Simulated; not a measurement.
# LaN: the effect of functional

LaN:

```
La N
1.0
     4.36747    0.00000    0.00000
     0.00000    4.36747    0.00000
     0.00000    0.00000    3.67943
La N
2 2
Direct
  0.00000 0.50000 0.73851
  0.50000 0.00000 0.26149
  0.00000 0.00000 0.00000
  0.50000 0.50000 0.00000
```

The cell comes from a database or a generator and needn't be the stable form of this composition.

The cell isn't the ideal one: volume scaled by 0.94.

Alike in all runs:

```yaml
Program: an electronic-structure code
Task: single point
Potentials_or_basis: built-in PAW
k_mesh: 6 × 6 × 7
Occupations: fermi-dirac, width 0.05 eV
Spin: no spin polarisation
```

```csv
functional,cutoff,gap on the mesh (eV),pressure (GPa),largest force (eV/Å)
r2SCAN,500 eV (not typed: the program's choice for these potentials),?,?,?
LDA,420 eV (not typed: the program's choice for these potentials),1.62,0.3,0.53
PBEsol,420 eV (not typed: the program's choice for these potentials),1.61,3.0,0.63
```

Task: What does the run with functional r2SCAN give?

Result: gap on the mesh 2.01 eV; pressure 6.9 GPa; largest force 0.82 eV/Å.

Caveats: odd divisions of the mesh miss points on the zone boundary, where band edges often lie, so the gap on the mesh can be too wide; spin-orbit coupling is left out, which moves the levels of the heavy elements; the PAW data sets come from PBE, with cores solved anew for the run's functional, which leaves a small shift of forces and pressure; the magnetic or orbital state may not be the lowest (some runs).

A k mesh can miss the band edges.

Wall times with 4 atoms in the input: PBEsol single point, 4.5 s; LDA single point, 5.2 s; r2SCAN single point, 11 s. They ran on one thread of Intel Xeon at 2.3 GHz. Launch command: `dft run input.yaml --threads 1 --pin off --max-ram 3584MiB --backend cpu --events-out ev --progress --plain --runs-dir out`. Each time covers all that its run computed. The hosts were shared, and the program was a development build.
